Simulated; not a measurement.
## A vibration from a frozen displacement in HfS2

The calculation used DFT PBE+D3(BJ), scalar-relativistic, plane waves, PAW. Cutoff 420 eV, Γ-centred 6×6×6 k-points, Gaussian smearing of 0.05 eV. Spin–orbit coupling is left out, which matters for the heavy elements here. No spin polarisation. Energies are free energies at this smearing, counted from the undisturbed cell; pressure is positive in compression.

Reference structure (relaxed at this level):

```
Hf S
1.0
    -3.60586    0.00000    5.77039
    -3.60586    0.00000   -5.77039
     3.60586   -6.24554    0.00000
Hf S
4 8
Cartesian
  -1.8029 -3.1228 0.0000
  -3.6059 0.0000 0.0000
  1.8029 -3.1228 0.0000
  0.0000 0.0000 0.0000
  -3.6059 -2.0818 -1.4564
  -1.8029 -5.2046 -1.4564
  0.0000 -2.0818 -1.4564
  1.8029 -5.2046 -1.4564
  -1.8029 -1.0409 1.4564
  0.0000 -4.1637 1.4564
  -5.4088 -1.0409 1.4564
  -3.6059 -4.1637 1.4564
```

Atom 1 (Hf) is moved by x along the Cartesian unit vector (1.000, 0.000, 0.000); the cell and all other atoms stay fixed. The cell's volume is 259.90 Å³; the moved atoms weigh 178.490 u together and the others 791.950 u. Some rows repeat others by symmetry and weren't run.

| x (Å) | ΔE (meV/cell) | total force on the moved atoms along the move (eV/Å) | pressure (GPa) |
| --- | --- | --- | --- |
| -0.2000 | 228.97 | 2.3732 | 0.4120 |
| -0.1750 | 173.80 | 2.0430 | 0.3113 |
| -0.1500 | 126.71 | 1.7257 | 0.2245 |
| -0.1250 | 87.41 | 1.4198 | 0.1514 |
| -0.1000 | 55.64 | 1.1237 | 0.0919 |
| -0.0500 | 13.81 | 0.5536 | 0.0130 |
| 0.0000 | 0.00 | 0.0000 | -0.0132 |
| 0.0500 | 13.81 | -0.5536 | 0.0130 |
| 0.1000 | 55.64 | -1.1237 | 0.0919 |
| 0.1250 | 87.41 | -1.4198 | 0.1514 |
| 0.1500 | 126.71 | -1.7257 | 0.2245 |
| 0.1750 | 173.80 | -2.0430 | 0.3113 |
| 0.2000 | 228.97 | -2.3732 | 0.4120 |

Question: What frequency belongs to this motion?

Answer: The force constant is k = −dF/dx = 11.072 eV/Å², from the parabola through x = -0.0500, 0 and 0.0500. In every cell the moved atoms swing against the rest, so the mass is μ = m₁m₂/(m₁ + m₂) = 145.661 u, and ν̃ = 521.5 cm⁻¹ × √(|k|/μ) = 144 cm⁻¹. The pattern needn't be a normal mode: ν̃² is then a weighted mean of the squared nonzero frequencies at the zone centre of this cell, taken without macroscopic field, so it lies between the lowest and the highest of them.

Question: How far does the harmonic law reach?

Answer: At x = -0.200 Å, kx²/2 = 221.44 meV against the computed 228.97 meV (+3.4 %): the well is still close to harmonic there.

Question: The pressure changes with x². What does that say about the frequency under compression?

Answer: With E = k(V)x²/2, k ∝ V^(−2γ) and x scaling with the cell as V^(1/3), P − P0 = −∂E/∂V = (2γ − 2/3) ΔE/V. At x = 0.1000 Å, V(P − P0) = 259.90 × 0.10511 / 160.2 eV = 170.52 meV and ΔE = 55.64 meV, so γ = 1/3 + V(P − P0)/(2ΔE) = 1.87. This is the Grüneisen parameter of the motion under uniform scaling of the cell: shrinking the cell evenly by 1 % in volume raises the frequency by about 1.87 %.

Cost: 7 runs of about 4.6 core-minutes in all, on AMD EPYC 9R45 (Zen 5) (shared hosts).